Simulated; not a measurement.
## Reading a calculation: Gd₂SO₂ (Ce2O2S-type structure)

**The experiment.** The Crystallography Open Database holds a measured cell of trigonal Gd2SO2 (space group P-3m1) at 293 K (2022, doi:10.1021/acs.chemmater.1c04105): a, c = 3.853, 6.666 Å, 17.15 Å³/atom.

Computed with an electronic-structure code (plane waves, PAW, 500 eV cutoff): r²SCAN, scalar-relativistic, collinear spin, Γ-centred 8×8×4 mesh, 0.05 eV Gaussian smearing; PAW files: the program's generated set soft_2.

The start was a prototype's sites filled with these elements; the Crystallography Open Database holds the compound in this structure.

The relaxed structure (symmetry read at 0.01 Å). The structure is trigonal, space group P-3m1 (No. 164). Conventional cell: a = 3.854 Å, b = 3.854 Å, c = 6.670 Å, α = 90.00°, β = 90.00°, γ = 120.00°. Around Gd (site symmetry 3m) lie 4 O at 2.30 to 2.32 Å. Around O (site symmetry 3m) lie 4 Gd at 2.30 to 2.32 Å. Around S (site symmetry -3m) lie 6 Gd at 2.91 Å and 6 O at 3.33 Å. (Neighbours are counted to 15 % beyond the shortest distance.)

Results at this level of theory:

| Item | Value |
| --- | --- |
| Volume | 17.16 Å³/atom |
| Band gap | 2.97 eV |
| Smallest direct gap | 3.07 eV (over both spins) |
| Magnetic state | ferromagnetic |
| Site spin moments | Gd 6.86 μB |
| Spin moment of the cell | 14.00 μB |
| Bader charges | Gd 2.07; O -1.38; S -1.38 e |
| f electrons (orthogonalised atomic orbitals) | Gd 7.09 |
| Formation energy from the elements (0 K, uncorrected) | -3.42 eV/atom |
| Bulk modulus (Birch–Murnaghan) | 121 GPa |
| Pressure derivative B0′ | 4.4 |
| Shear modulus (Hill) | 66 GPa |
| Young's modulus | 167 GPa |
| Poisson's ratio | 0.27 |
| Elastically stable | yes |

Task: Should it be a metal or an insulator?

Result: Formal charges Gd³⁺, O²⁻, S²⁻ leave Gd³⁺ with an open 4f⁷ shell. A part-filled shell gives a gap only if something splits it: here on each such atom exchange fills one spin channel and leaves the other empty, so the half-filled shell acts almost as a closed one, and the gap is 2.97 eV.

It is indirect: 2.97 eV, against 3.07 eV for the smallest direct gap. Within 0.6 eV of the edges the projected states are 70 % S 3p at the top of the valence band and 61 % Gd 4f at the bottom of the conduction band. Without a U the empty f levels lie too low, so this edge is partly the functional's doing; with a U it could pass to the Gd d band and the gap widen.

Hund's first rule gives Gd³⁺ with 7 f electrons 7 unpaired spins, a spin moment of 7 μB; the run has 6.86 μB on Gd (atomic spheres) and 7.09 f electrons on orthogonalised orbitals. The moment is close to the ion's, so in this run the shell is localised and nearly fully polarised.

Task: How ionic is it?

Result: Bader charges against formal ones: Gd +2.07 (+3), O −1.38 (−2), S −1.38 (−2). The cations give up 69 % of the formal charge; Bader charges stay under formal ones because the anions' density reaches into the cations' basins.

Task: How stiff is it, in energy terms?

Result: B0·V0 = 121.3 GPa × 17.16 Å³ = 12.99 eV/atom sets the scale: near the minimum ΔE ≈ ½ B0 V0 x², with x = V/V0 − 1, and a pressure of 1.2 GPa squeezes the volume by about 1 %. At the ends of the curve: x = −4.0 % predicts 10.3 meV/atom and the run gives 11.1; x = +7.0 % predicts 31.9 meV/atom and the run gives 28.3. The lopsidedness is anharmonic: atoms resist being pushed together more than being pulled apart.

Task: Which Debye temperature follows from the elastic moduli?

Result: K = 121 GPa and G = 66 GPa (Hill). With a density of 7.327 g/cm³ (mean mass 75.7 u, 17.16 Å³/atom), K = 121.4 and G = 65.6 GPa from the unrounded constants, v_l = √((K + 4G/3)/ρ) = 5340 m/s and v_t = √(G/ρ) = 2990 m/s. The mean [(1/v_l³ + 2/v_t³)/3]^(−1/3) is 3330 m/s, and θ_D = (ħ/k_B)(6π²/V)^(1/3) v_m ≈ 380 K, with V the volume an atom.

**Against experiment.** r²SCAN gives 3.854, 6.670 Å and 17.16 Å³/atom, +0.1 % in volume (+0.0 % in length) from the database's cell. Agreement this close is partly luck: the calculation is for a static lattice, the crystal has zero-point motion and thermal expansion.

Semilocal functionals without a U place occupied f levels too high and empty ones too low, so gaps that touch them come out too small. These numbers lack spin–orbit coupling. The run wasn't fully tested for a lower electronic state. Site moments are of spin, integrated over atomic spheres.

Run times: 7 of the runs behind this (inputs of 5 atoms) took 56 s to 11 min of wall time each (median 86 s), on 4 threads of Arm Neoverse V1. For example: r2SCAN fixed-volume relaxation (5 runs), 73 to 89 s each; r2SCAN elastic-constant run, 11 min. Launch command: `dft run input.yaml --threads 4 --pin off --max-ram 8192MiB --backend cpu --events-out ev --progress --plain --runs-dir out`. The times give a sense of scale, and aren't a controlled comparison. The hosts were shared with other jobs. The program was a development build.
